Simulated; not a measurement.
**SiO2 (P6_222), a vibration from a frozen displacement**

Method: DFT PBE, scalar-relativistic, plane waves, PAW. The runs took a 420 eV cutoff, a Γ-centred 6×6×4 mesh and Gaussian smearing (0.05 eV). No spin polarisation. Energies are free energies at this smearing, counted from the undisturbed cell; pressure is positive in compression.

Zero of the scan (relaxed at this level; this form isn't the usual structure):

```yaml
crystal:
  lattice:
    - [5.10490, 0.00000, 0.00000]
    - [-2.55245, 4.42097, 0.00000]
    - [0.00000, 0.00000, 5.58469]
  atoms:
    - { symbol: Si, position: [0.50000, 0.00000, 0.00000] }
    - { symbol: Si, position: [0.50000, 0.50000, 0.33333] }
    - { symbol: Si, position: [0.00000, 0.50000, 0.66667] }
    - { symbol: O, position: [0.41593, 0.20796, 0.16667] }
    - { symbol: O, position: [0.20796, 0.41593, 0.50000] }
    - { symbol: O, position: [0.79204, 0.20796, 0.83333] }
    - { symbol: O, position: [0.58407, 0.79204, 0.16667] }
    - { symbol: O, position: [0.79204, 0.58407, 0.50000] }
    - { symbol: O, position: [0.20796, 0.79204, 0.83333] }
```

Atom 1 (Si) is moved by x along the Cartesian unit vector (1.000, 0.000, 0.000); the cell and all other atoms stay fixed. The cell's volume is 126.04 Å³; the moved atoms weigh 28.085 u together and the others 152.164 u. Some rows repeat others by symmetry and weren't run.

| x (Å) | ΔE (meV/cell) | total force on the moved atoms along the move (eV/Å) | pressure (GPa) |
| --- | --- | --- | --- |
| -0.6000 | 6362.87 | 16.8858 | 15.7092 |
| -0.5400 | 5351.38 | 16.7425 | 13.4275 |
| -0.4800 | 4363.94 | 16.0914 | 11.1157 |
| -0.4200 | 3429.53 | 14.9846 | 8.8573 |
| -0.3600 | 2573.61 | 13.4869 | 6.7314 |
| -0.3000 | 1817.50 | 11.6691 | 4.8097 |
| -0.2400 | 1178.33 | 9.6006 | 3.1539 |
| -0.1800 | 669.14 | 7.3464 | 1.8144 |
| -0.1200 | 299.33 | 4.9634 | 0.8302 |
| 0.0000 | 0.00 | 0.0000 | 0.0267 |
| 0.1200 | 299.33 | -4.9634 | 0.8302 |
| 0.1800 | 669.14 | -7.3464 | 1.8144 |
| 0.2400 | 1178.33 | -9.6006 | 3.1539 |
| 0.3000 | 1817.50 | -11.6691 | 4.8097 |
| 0.3600 | 2573.61 | -13.4869 | 6.7314 |
| 0.4200 | 3429.53 | -14.9846 | 8.8573 |
| 0.4800 | 4363.94 | -16.0914 | 11.1157 |
| 0.5400 | 5351.38 | -16.7425 | 13.4275 |
| 0.6000 | 6362.87 | -16.8858 | 15.7092 |

Question: What frequency belongs to this motion?

Answer: The force constant is k = −dF/dx = 41.362 eV/Å², from the parabola through x = -0.1200, 0 and 0.1200. In every cell the moved atoms swing against the rest, so the mass is μ = m₁m₂/(m₁ + m₂) = 23.709 u, and ν̃ = 521.5 cm⁻¹ × √(|k|/μ) = 689 cm⁻¹. The pattern needn't be a normal mode: ν̃² is then a weighted mean of the squared nonzero frequencies at the zone centre of this cell, taken without macroscopic field, so it lies between the lowest and the highest of them.

Question: How far does the harmonic law reach?

Answer: At x = -0.600 Å, kx²/2 = 7445.10 meV against the computed 6362.87 meV (-14.5 %): the well softens in this direction at large amplitude.

Question: The pressure changes with x². What does that say about the frequency under compression?

Answer: With E = k(V)x²/2, k ∝ V^(−2γ) and x scaling with the cell as V^(1/3), P − P0 = −∂E/∂V = (2γ − 2/3) ΔE/V. At x = 0.1800 Å, V(P − P0) = 126.04 × 1.78765 / 160.2 eV = 1406.29 meV and ΔE = 669.14 meV, so γ = 1/3 + V(P − P0)/(2ΔE) = 1.38. This is the Grüneisen parameter of the motion under uniform scaling of the cell: shrinking the cell evenly by 1 % in volume raises the frequency by about 1.38 %.

The steep well reflects stiff, polar-covalent Si–O bonds: moving silicon along its twofold axis shortens two bonds of the tetrahedron and lengthens the other two. This symmetry removes the cubic term, so the anharmonicity is even in x. The restoring force almost levels off at the largest displacements, probably because the stretched bonds weaken while silicon nears the line between the two oxygens ahead, where further motion shortens those bonds less and less.

The value of 689 cm⁻¹ is best read as a mixture of Si–O stretching and softer bending character, not as a band to be assigned. Likewise, γ = 1.38 describes a compression that shortens the bonds themselves. Real quartz-type frameworks yield largely by tilting nearly rigid tetrahedra, so their stretching modes should respond less to pressure.

The positive curvature doesn't establish that the high-symmetry framework is dynamically stable, since the soft mode leading to α-quartz couples silicon shifts to cooperative oxygen motion, which is blocked here.

Time and hardware: 10 of the runs behind this (PBE single point; inputs of 9 atoms) needed 5.2 to 14 s of wall time each (median 9.3 s), on 2 threads of Arm Neoverse V1. Launch command: `dft run input.yaml --threads 2 --pin off --max-ram 5120MiB --backend cpu --events-out ev --progress --plain --runs-dir out`. The hosts were shared with other jobs. The program was a development build.
